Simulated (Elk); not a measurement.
# InAs (Fm-3m) in Elk: reference runs

How does InAs come out in PBE? The cell is run as given.

Everything below comes from runs of Elk 11.2.3 (patched build). Logs are shortened: lines on timing, memory, paths and dates and some standing lists are left out, and cuts for length are marked.

## (1) The crystal as given

Symmetry: Fm-3m, No. 225, cubic system. The conventional cell has a = 5.755 Å, b = 5.755 Å, c = 5.755 Å, α = 90.00°, β = 90.00°, γ = 90.00°. In (site symmetry m-3m) has 6 As at 2.88 Å as nearest neighbours. Around As (site symmetry m-3m) lie 6 In at 2.88 Å.

Measurements of this composition are mostly on another form, of space group No. 216.

## (2) Single point, PBE

File elk.in:

```
tasks
  0
  33
  43
  53

xctype
  20

rgkmax
  10.0

gmaxvr
  20.0

lmaxapw
  10

lmaxo
  8

nrmtscf
  1.5

nxlo
  2

lorbcnd
  .true.

nempty
  8

epspot
  1e-06

epsengy
  1e-05

maxscl
  120

stype
  3

swidth
  0.001837466

tforce
  .true.

plot3d
  0 0 0
  1 0 0
  0 1 0
  0 0 1
  21 21 21

tshift
  .false.

sppath
  './'

avec
  0.00000000000 5.43731653729 5.43731653729
  5.43731653729 0.00000000000 5.43731653729
  5.43731653729 5.43731653729 0.00000000000

atoms
  2
  'In.in'
  1
  0.5000000000 0.5000000000 0.5000000000   0.000 0.000 0.000
  'As.in'
  1
  0.0000000000 0.0000000000 0.0000000000   0.000 0.000 0.000

ngridk
  8 8 8
```

File In.in:

```
 'In'                                       : spsymb
 'indium'                                   : spname
  -49.0000                                  : spzn
   209300.4102                              : spmass
  0.285714E-06    2.6000    54.7600    600    : rminsp, rmt, rmaxsp, nrmt
  16                                        : nstsp
   1   0   1   2.00000  T                   : nsp, lsp, ksp, occsp, spcore
   2   0   1   2.00000  T
   2   1   1   2.00000  T
   2   1   2   4.00000  T
   3   0   1   2.00000  T
   3   1   1   2.00000  T
   3   1   2   4.00000  T
   3   2   2   4.00000  T
   3   2   3   6.00000  T
   4   0   1   2.00000  T
   4   1   1   2.00000  F
   4   1   2   4.00000  F
   4   2   2   4.00000  F
   4   2   3   6.00000  F
   5   0   1   2.00000  F
   5   1   1   1.00000  F
   1                                        : apword
    0.1500   0  F                           : apwe0, apwdm, apwve
   0                                        : nlx
   5                                        : nlorb
   0   2                                    : lorbl, lorbord
    0.1500   0  F                           : lorbe0, lorbdm, lorbve
    0.1500   1  F
   1   2                                    : lorbl, lorbord
    0.1500   0  F                           : lorbe0, lorbdm, lorbve
    0.1500   1  F
   2   2                                    : lorbl, lorbord
    0.1500   0  F                           : lorbe0, lorbdm, lorbve
    0.1500   1  F
   1   2                                    : lorbl, lorbord
    0.1500   0  F                           : lorbe0, lorbdm, lorbve
   -2.7840   0  T
   2   2                                    : lorbl, lorbord
    0.1500   0  F                           : lorbe0, lorbdm, lorbve
   -0.6687   0  T
```

File As.in:

```
 'As'                                       : spsymb
 'arsenic'                                  : spname
  -33.0000                                  : spzn
   136573.7220                              : spmass
  0.348155E-06    2.4000    44.7786    500    : rminsp, rmt, rmaxsp, nrmt
  12                                        : nstsp
   1   0   1   2.00000  T                   : nsp, lsp, ksp, occsp, spcore
   2   0   1   2.00000  T
   2   1   1   2.00000  T
   2   1   2   4.00000  T
   3   0   1   2.00000  T
   3   1   1   2.00000  T
   3   1   2   4.00000  T
   3   2   2   4.00000  F
   3   2   3   6.00000  F
   4   0   1   2.00000  F
   4   1   1   1.00000  F
   4   1   2   2.00000  F
   1                                        : apword
    0.1500   0  F                           : apwe0, apwdm, apwve
   0                                        : nlx
   5                                        : nlorb
   0   2                                    : lorbl, lorbord
    0.1500   0  F                           : lorbe0, lorbdm, lorbve
    0.1500   1  F
   1   2                                    : lorbl, lorbord
    0.1500   0  F                           : lorbe0, lorbdm, lorbve
    0.1500   1  F
   2   2                                    : lorbl, lorbord
    0.1500   0  F                           : lorbe0, lorbdm, lorbve
    0.1500   1  F
   2   2                                    : lorbl, lorbord
    0.1500   0  F                           : lorbe0, lorbdm, lorbve
   -1.4917   0  T
   0   2                                    : lorbl, lorbord
    0.1500   0  F                           : lorbe0, lorbdm, lorbve
   -0.5401   0  T
```

Potentials or basis: APW+lo converged.

On the command line:

```
> OMP_NUM_THREADS=2 elk
```

INFO.OUT:

```text
┌─────────────────────────┐
│ Elk code version 11.2.3 │
└─────────────────────────┘

All units are atomic (Hartree, Bohr, etc.)

┌─────────────────────────────────────────────────┐
│ Ground-state run starting from atomic densities │
└─────────────────────────────────────────────────┘

Lattice vectors :
   0.000000000       5.437316537       5.437316537
   5.437316537       0.000000000       5.437316537
   5.437316537       5.437316537       0.000000000

Reciprocal lattice vectors :
 -0.5777836608      0.5777836608      0.5777836608
  0.5777836608     -0.5777836608      0.5777836608
  0.5777836608      0.5777836608     -0.5777836608

Unit cell volume      :    321.5021231
Brillouin zone volume :   0.7715352268

Muffin-tin inner radius fraction :   0.1000000000E-01

Nuclei treated as point charges

Species : 1 (In)
 parameters loaded from : In.in
 name : indium
 nuclear charge    :   -49.00000000
 electronic charge :    49.00000000
 atomic mass :    209300.4102
 muffin-tin radius :    2.600000000
 number of radial points in muffin-tin :    897
 inner part over the whole radius :   0.9845637000E-02
 number on inner part of muffin-tin    :    645
 approximate nuclear radius :   0.8768807633E-04
 number of mesh points to nuclear radius :    335
 atomic positions (lattice), magnetic fields (Cartesian) :
  1 :   0.50000000  0.50000000  0.50000000    0.00000000  0.00000000  0.00000000

Species : 2 (As)
 parameters loaded from : As.in
 name : arsenic
 nuclear charge    :   -33.00000000
 electronic charge :    33.00000000
 atomic mass :    136573.7220
 muffin-tin radius :    2.400000000
 number of radial points in muffin-tin :    749
 inner part over the whole radius :   0.9843946925E-02
 number on inner part of muffin-tin    :    535
 approximate nuclear radius :   0.7712558785E-04
 number of mesh points to nuclear radius :    270
 atomic positions (lattice), magnetic fields (Cartesian) :
  1 :   0.00000000  0.00000000  0.00000000    0.00000000  0.00000000  0.00000000

Total number of atoms per unit cell :    2
Total muffin-tin volume :    131.5280124
 ratio of muffin-tin to unit cell volume :   0.4091046466

Spin treatment :
 spin-unpolarised

Number of Bravais lattice symmetries :   48
Number of crystal symmetries         :   48
Crystal has inversion symmetry
Real symmetric eigensolver will be used

k-point grid :      8     8     8
k-point offset :    0.000000000       0.000000000       0.000000000
k-point set is reduced with full crystal symmetry group
Total number of k-points :       29

Muffin-tin radius times maximum |G+k| :    10.00000000
 using average radius
Maximum |G+k| for APW functions       :    4.000000000
Maximum (1/2)|G+k|²                   :    8.000000000
Maximum |G| for potential and density :    20.00000000
Constant for pseudocharge density :   13
 order of it for each species :   20  20
 order of it for pair densities of each species (exact exchange by exxq0 0: 22) :   20  18
Radial integration step length :    1

G-vector grid sizes :     49    49    49
Number of G-vectors :    43599

Maximum angular momentum used for
 APW functions            :   10
 outer part of muffin-tin :    8
 inner part of muffin-tin :    2

Total nuclear charge    :   -82.00000000
Total core charge       :    48.00000000
Total valence charge    :    34.00000000
Total excess charge     :    0.000000000
Total electronic charge :    82.00000000

Effective Wigner radius, rₛ :   0.9781988048

Number of empty states         :     16
Total number of valence states :     34
Total number of core states    :     48

Conduction state local-orbitals added automatically
Third-order local-orbitals added for an l without core states : F
Total number of local-orbitals :    226

Exchange-correlation functional :     20     0     0
 Perdew-Burke-Ernzerhof, Phys. Rev. Lett. 77, 3865 (1996)
 gradient requirement :    1
 generalised gradient approximation (GGA)

Smearing type :    3
[... 16 lines left out ...]

Energies :
 Fermi                       :     0.88530492528908E-01
 sum of occupied eigenvalues :     -4854.9967965261
 electron kinetic            :      8491.6825442245
 core electron kinetic       :      8101.1126629517
 Coulomb                     :     -16392.692380528
 Coulomb potential           :     -13022.837919758
 nuclear-nuclear             :     -897.74821156475
 electron-nuclear            :     -17985.473254294
 Madelung                    :     -9881.2734206491
 xc potential                :     -323.84142099278
 exchange                    :     -239.59328878437
 correlation                 :     -4.2579863553943
 electron entropic           :    -0.37464473689780E-03
 total energy                :     -8144.8614860880

Density of states at Fermi energy :    33.97259025
 (states/Hartree/unit cell)

Estimated indirect band gap :   0.1463660017E-02
 from k-point 28 to k-point 5
Estimated direct band gap   :   0.4206524630E-01
 at k-point 12

Charges :
 core                        :    48.00000000
 valence                     :    34.00000000
 interstitial                :    3.317718495
 muffin-tins (core leakage)
  species : 1 (In)
   atom 1                    :    47.11463968     (  0.1318257608E-03)
  species : 2 (As)
   atom 1                    :    31.56764182     (  0.1403199046E-03)
 total in muffin-tins        :    78.68228150
 total calculated charge     :    81.99969275
 total charge                :    82.00000000
 error                       :   0.3072471463E-03

┌─────────────────┐
│ Loop number : 2 │
└─────────────────┘

Energies :
 Fermi                       :     0.89725569946926E-01
 sum of occupied eigenvalues :     -4854.9397951929
 electron kinetic            :      8491.4994534097
 core electron kinetic       :      8100.9781587416
 Coulomb                     :     -16392.714252039
 Coulomb potential           :     -13022.807297449
 nuclear-nuclear             :     -897.74821156475
 electron-nuclear            :     -17985.543609640
 Madelung                    :     -9881.3106033144
 xc potential                :     -323.63195115403
 exchange                    :     -239.59446174216
 correlation                 :     -4.2580322982582
 electron entropic           :    -0.37932838348445E-03
 total energy                :     -8145.0676719978

Density of states at Fermi energy :    34.42607137
 (states/Hartree/unit cell)

Estimated indirect band gap :   0.1675736152E-02
 from k-point 28 to k-point 5
Estimated direct band gap   :   0.4212208648E-01
 at k-point 12

Charges :
 core                        :    48.00000000
 valence                     :    34.00000000
 interstitial                :    3.317764344
 muffin-tins (core leakage)
  species : 1 (In)
   atom 1                    :    47.11804848     (  0.1317117094E-03)
  species : 2 (As)
   atom 1                    :    31.56418717     (  0.1403609514E-03)
 total in muffin-tins        :    78.68223566
 total calculated charge     :    81.99969293
 total charge                :    82.00000000
 error                       :   0.3070731259E-03

RMS change in Kohn-Sham potential (target) :   0.1308106173     (  0.1000000000E-05)
Absolute change in total energy (target)   :   0.2061859098     (  0.1000000000E-04)

[... 13 loops left out; their totals and residuals stand in TOTENERGY.OUT and RMSDVS.OUT ...]

┌──────────────────┐
│ Loop number : 16 │
└──────────────────┘

Energies :
 Fermi                       :     0.21926061037077
 sum of occupied eigenvalues :     -4845.9767682018
 electron kinetic            :      8492.7021559626
 core electron kinetic       :      8100.6212917841
 Coulomb                     :     -16393.163829016
 Coulomb potential           :     -13020.738750362
 nuclear-nuclear             :     -897.74821156475
 electron-nuclear            :     -17988.022592393
 Madelung                    :     -9882.7944538352
 xc potential                :     -317.94017380266
 exchange                    :     -239.64211063041
 correlation                 :     -4.2594365774392
 electron entropic           :    -0.42591874553308E-03
 total energy                :     -8144.3636461800

Density of states at Fermi energy :    37.88110069
 (states/Hartree/unit cell)

Estimated indirect band gap :   0.4018233093E-02
 from k-point 14 to k-point 10
Estimated direct band gap   :   0.4431138201E-01
 at k-point 12

Charges :
 core                        :    48.00000000
 valence                     :    34.00000000
 interstitial                :    3.286115574
 muffin-tins (core leakage)
  species : 1 (In)
   atom 1                    :    47.29461338     (  0.1272013829E-03)
  species : 2 (As)
   atom 1                    :    31.41927104     (  0.1402274403E-03)
 total in muffin-tins        :    78.71388443
 total calculated charge     :    81.99970626
 total charge                :    82.00000000
 error                       :   0.2937396542E-03

RMS change in Kohn-Sham potential (target) :   0.1679555713E-07 (  0.1000000000E-05)
Absolute change in total energy (target)   :   0.5230349416E-05 (  0.1000000000E-04)

Convergence targets achieved

┌──────────────────┐
│ Loop number : 17 │
└──────────────────┘

Energies :
 Fermi                       :     0.21926060926140
 sum of occupied eigenvalues :     -4845.9767678977
 electron kinetic            :      8492.7021563544
 core electron kinetic       :      8100.6212916591
 Coulomb                     :     -16393.163829095
 Coulomb potential           :     -13020.738750488
 nuclear-nuclear             :     -897.74821156475
 electron-nuclear            :     -17988.022592408
 Madelung                    :     -9882.7944538508
 xc potential                :     -317.94017376451
 exchange                    :     -239.64211062677
 correlation                 :     -4.2594365782119
 electron entropic           :    -0.42591877664508E-03
 total energy                :     -8144.3636458639

Density of states at Fermi energy :    37.88110484
 (states/Hartree/unit cell)

Estimated indirect band gap :   0.4018231404E-02
 from k-point 14 to k-point 10
Estimated direct band gap   :   0.4431138219E-01
 at k-point 12

Charges :
 core                        :    48.00000000
 valence                     :    34.00000000
 interstitial                :    3.286115601
 muffin-tins (core leakage)
  species : 1 (In)
   atom 1                    :    47.29461336     (  0.1272013822E-03)
  species : 2 (As)
   atom 1                    :    31.41927104     (  0.1402274426E-03)
 total in muffin-tins        :    78.71388440
 total calculated charge     :    81.99970626
 total charge                :    82.00000000
 error                       :   0.2937396562E-03

┌──────────────────────────────┐
│ Self-consistent loop stopped │
└──────────────────────────────┘

Warning : core states of species 1 leak from the muffin-tin :   0.1272013822E-03

Warning : core states of species 2 leak from the muffin-tin :   0.1402274426E-03

Wrote STATE.OUT

Warning : forces can be off the total's slope at a low rgkmax or by a GGA

Forces :
 species :    1 (In)
  atom :    1
   Hellmann-Feynman          :    -0.00000000   -0.00000000    0.00000000
   IBS                       :     0.00000000    0.00000000   -0.00000000
   total force               :     0.00000000    0.00000000    0.00000000
   total magnitude           :     0.00000000
 species :    2 (As)
  atom :    1
   Hellmann-Feynman          :    -0.00000000   -0.00000000    0.00000000
   IBS                       :     0.00000000    0.00000000   -0.00000000
   total force               :    -0.00000000   -0.00000000    0.00000000
   total magnitude           :     0.00000000
```

Run time: 50 s. Hardware: 2 threads of Arm Neoverse V2, shared host; peak memory 0.2 GiB.

Results:

| Property | Result |
| --- | --- |
| Free energy | -221619.4249 eV |
| Band gap on the k mesh | none (metal or under the smearing width) |
| Density of states at the Fermi level | 1.39 states/eV per cell |

Caveat: some core charge leaks from the spheres.
